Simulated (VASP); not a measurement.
Wanted: the native input for a VASP 6.6.1 run.

```
Task                   : band structure
Functional             : PBEsol
Potentials or basis    : VASP PAW PBE potentials, release 64 (Mg, Na_pv, F)
Cutoff                 : 520 eV
k mesh                 : 8 × 8 × 8
Occupations            : gaussian, width 0.02 eV
Spin                   : no spin polarisation
Ladder                 : gaps
Further INCAR settings : ALGO = Normal; EDIFF = 1e-07; NBANDS = 23
```

The structure of NaMgF3 lies in POSCAR:

```
NaMgF3
1.0
    3.9508390000      0.0000000000      0.0000000000
    0.0000000000      3.9508390000      0.0000000000
    0.0000000000      0.0000000000      3.9508390000
Mg Na F
1 1 3
Direct
    0.5000000000      0.5000000000      0.5000000000
    0.0000000000      0.0000000000      0.0000000000
    0.0000000000      0.5000000000      0.5000000000
    0.5000000000      0.0000000000      0.5000000000
    0.5000000000      0.5000000000      0.0000000000
```

The cell comes from a database or a generator and needn't be the stable form of this composition.

The input as run:

INCAR

```
SYSTEM = NaMgF3
  PREC = Accurate
  ENCUT = 520
  EDIFF = 1E-7
  ISMEAR = 0
  SIGMA = 0.02
  LREAL = .False.
  LASPH = .True.
  NELM = 100
  ALGO = Normal
  ISIF = 2
  LWAVE = .False.
  LCHARG = .False.
  GGA = PS
  NBANDS = 23
  KPAR = 2
```

KPOINTS

```
regular mesh
0
Gamma
  8 8 8
  0 0 0
```

KPOINTS_OPT

```
path GXMGRX,MR
15
line-mode
reciprocal
 0.0000000000  0.0000000000  0.0000000000  G
 0.0000000000  0.5000000000  0.0000000000  X

 0.0000000000  0.5000000000  0.0000000000  X
 0.5000000000  0.5000000000  0.0000000000  M

 0.5000000000  0.5000000000  0.0000000000  M
 0.0000000000  0.0000000000  0.0000000000  G

 0.0000000000  0.0000000000  0.0000000000  G
 0.5000000000  0.5000000000  0.5000000000  R

 0.5000000000  0.5000000000  0.5000000000  R
 0.0000000000  0.5000000000  0.0000000000  X

 0.5000000000  0.5000000000  0.0000000000  M
 0.5000000000  0.5000000000  0.5000000000  R
```

Potentials or basis: VASP PAW PBE potentials, release 64 (Mg, Na_pv, F).

The run is started by

```console
$ cat potpaw_PBE.64/Mg/POTCAR potpaw_PBE.64/Na_pv/POTCAR potpaw_PBE.64/F/POTCAR > POTCAR
$ mpirun -np 2 vasp_std > vasp.out
```

Results of the run:

```yaml
Pressure: -2.8 GPa
Band_gap_on_the_k_mesh: 5.82 eV, indirect (least direct gap 6.27 eV)
Band_gap_along_the_path: 5.82 eV, indirect (least direct gap 6.27 eV)
```

Caveat: the PAW data sets were made with another functional, which shifts forces and pressure a little.

Wall time 43 s on 2 MPI ranks on Intel(R) Xeon(R) Platinum 8488C (Sapphire Rapids) (shared host), peak memory 0.21 GiB a rank.
